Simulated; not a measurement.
# Gradients around a point defect in PbSe with Sr replacing Pb

Defect: Sr replacing Pb, neutral cell, 54 atoms; a supercell of PbSe (rock salt type, Fm-3m) built from a COD entry, with all atoms left at the host's positions.

Space group Fm-3m (No. 225); a = 18.3639 Å.

| site | Wyckoff | site symmetry | x | y | z |
| --- | --- | --- | --- | --- | --- |
| Sr | 4a | m-3m | 0.0000 | 0.0000 | 0.0000 |
| Pb2 | 48h | m.m2 | 0.1667 | 0.1667 | 0.0000 |
| Pb5 | 32f | .3m | 0.3333 | 0.1667 | 0.1667 |
| Pb15 | 24e | 4m.m | 0.5000 | 0.5000 | 0.3333 |
| Se28 | 32f | .3m | 0.1667 | 0.1667 | 0.1667 |
| Se30 | 24e | 4m.m | 0.5000 | 0.5000 | 0.1667 |
| Se32 | 48i | m.m2 | 0.5000 | 0.3333 | 0.3333 |
| Se41 | 4b | m-3m | 0.5000 | 0.5000 | 0.5000 |

One atom of each set is listed; the run and its k-mesh use a cell of 54 atoms with edges of 12.99, 12.99, 12.99 Å.

All values are calculated (DFT, PBE, plane waves and PAW, scalar-relativistic, 420 eV cutoff, Γ-centred 2×2×2 k-points, Fermi–Dirac smearing 0.01 eV), not measured.

Conventions: |V_zz| ≥ |V_yy| ≥ |V_xx|, η = (V_xx − V_yy)/V_zz, C_Q = eQV_zz/h.

Moments used: Q(87Sr) = 305.0 mb. A dash for C_Q marks nuclei without such a moment.

Q: What gradients do the nuclei at and around the defect feel?

A: The run is not spin-polarised.

```
site  atoms alike  distance (Å)  to the next image (Å)  V_zz (10²¹ V/m²)     η  C_Q (MHz)
  Sr            1          0.00                  12.99              0.00     –          0
Se30            6          3.06                  11.04             -8.43  0.00          –
 Pb2           12          4.33                   8.66              0.41  0.16          –
Se28            8          5.30                   9.18             0.075  0.00          –
Pb15            6          6.12                   9.68              2.38  0.00          –
Se32           12          6.84                   6.84              0.18  0.63          –
 Pb5            8          7.50                   7.50            -0.038  0.00          –
Se41            1          9.18                   9.18              0.00     –          –
```

In the pure host every site is cubic and has no gradient, so all of these come from the defect and its images; values under about 0.05 can also be numerical noise.

The impurity has 6 Se at 3.06 Å.

The defect repeats with the cell of 54 atoms, so it feels its images. Se32, Pb5 and Se41 lie about as near to a second image as to the first, so V_zz and η there (zeros too) aren't those beside a lone defect. Spin–orbit coupling is left out, which by the program's warning shifts gradients at and beside heavy atoms such as Pb by some per cent, and by up to a factor of two. With a gap of 0.4 eV on this mesh, small gradients can still move by 0.1 × 10²¹ V/m² or more as the k-mesh gets denser. The neighbours have not yet relaxed around the defect (largest force 0.030 eV/Å), so a real crystal will differ.

The run took 1.9 min of wall time (7.2 min of CPU time) and 7.4 GiB at its peak, on 4 threads of Arm Neoverse V1 (aarch64; 8 cores open to the job, memory cap 10.0 GiB, no GPU), a shared host with a load of 0.5 a core.
